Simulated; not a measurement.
**Mg3ZnO4: the band gap up the ladder of functionals**

One table from this session's results is given with a row withheld; the runs are named, their logs left out.

Code: an electronic-structure code. PAW datasets, plane waves. Spin-unpolarised throughout; all numbers are computed.

**The system as given**

The cell was relaxed beforehand with r2SCAN.

It is tetragonal, P4/mmm (No. 123); a = 2.987 Å, c = 8.439 Å in the conventional setting, 9.41 Å³ an atom. Mg has 6 O at 2.11 Å; Mg has 6 O at 2.09–2.11 Å; Zn has 6 O at 2.11–2.13 Å; O has 5 Mg at 2.09–2.11 Å and 1 Zn at 2.13 Å; O has 2 Mg at 2.11 Å and 4 Zn at 2.11 Å.

As a file:

```
Mg Zn O
1.0
     2.98653    0.00000    0.00000
     0.00000    2.98653    0.00000
     0.00000    0.00000    8.43889
Mg Zn O
3 1 4
Direct
  0.50000 0.50000 0.75051
  0.00000 0.00000 0.50000
  0.50000 0.50000 0.24949
  0.00000 0.00000 0.00000
  0.00000 0.00000 0.25239
  0.50000 0.50000 0.00000
  0.00000 0.00000 0.74761
  0.50000 0.50000 0.50000
```

Set-up of the first run:

Contents of input.yaml:

```yaml
crystal:
  lattice:
    - [2.9865317877, 0.0, 0.0]
    - [0.0, 2.9865317877, 0.0]
    - [0.0, 0.0, 8.4388940094]
  atoms:
    - { symbol: Mg, position: [0.5, 0.5, 0.7505080571] }
    - { symbol: Mg, position: [0.0, 0.0, 0.5] }
    - { symbol: Mg, position: [0.5, 0.5, 0.2494919429] }
    - { symbol: Zn, position: [0.0, 0.0, 0.0] }
    - { symbol: O, position: [0.0, 0.0, 0.2523943127] }
    - { symbol: O, position: [0.5, 0.5, 0.0] }
    - { symbol: O, position: [0.0, 0.0, 0.7476056873] }
    - { symbol: O, position: [0.5, 0.5, 0.5] }
kpoints:
  mp_grid: { grid: [8, 8, 4] }
  band_path:
    path:
      - [[0.0, 0.0, 0.0], [1.912324404077e-51, 0.5, 3.383366061004e-34], [0.5, 0.5, -5.39726946948e-34], [0.0, 0.0, 0.0], [4.001104544674e-51, -2.052326618355e-51, 0.5], [4.001104544674e-51, 0.5, 0.5], [0.5, 0.5, 0.5], [4.001104544674e-51, -2.052326618355e-51, 0.5]]
      - [[1.912324404077e-51, 0.5, 3.383366061004e-34], [4.001104544674e-51, 0.5, 0.5]]
      - [[0.5, 0.5, -5.39726946948e-34], [0.5, 0.5, 0.5]]
    npoints: 10
hamiltonian:
  xc: pbe
scf:
  occupations: { method: fermi_dirac, width: 0.02 }
  n_extra_bands: 6
output:
  forces: true
  stress: true
  eigenvalues: true
```

The run is started by

```bash
$ dft run input.yaml --threads 4 --pin off --max-ram 6451MiB --backend cpu --events-out ev --progress --plain --runs-dir out
```

Among the steps run: PBE band path; r2SCAN; HSE06; Single point with PBE0.

One of the session's tables, all rows but one given; the rest of the session is left out.

```
 level  gap (eV)
   PBE      2.67
r2SCAN         ?
 HSE06      4.53
  PBE0      5.26
```

**Question.** Estimate the row for r2SCAN.

The run gave: gap (eV): 3.37. In the column «gap (eV)» it lies between PBE (2.67) and HSE06 (4.53).

Meshes: PBE 8×8×4, r2SCAN 8×8×4, HSE06 6×6×2, PBE0 6×6×2

What this shows: The gap runs from 2.67 eV (PBE) to 5.26 eV (PBE0). Against HSE06, PBE is short by 1.86 eV, at 59 % of it, and r2SCAN 75 %. PBE0 lies 0.73 eV above HSE06, which differs from it by screening the long-range exchange.

Limits of these values: Warnings in the runs' records: stress exchange threshold loose, stress scf threshold loose.

Wall time of the runs with 8 atoms in the input: PBE band structure, 8.8 s; r2SCAN single point, 13 s; PBE0 single point, 3.2 min; HSE06 single point, 3.5 min. They ran on 4 threads of AMD EPYC (Zen 3). Each time covers all that its run computed. The hosts were shared, so the times are rough. The program was a development build.
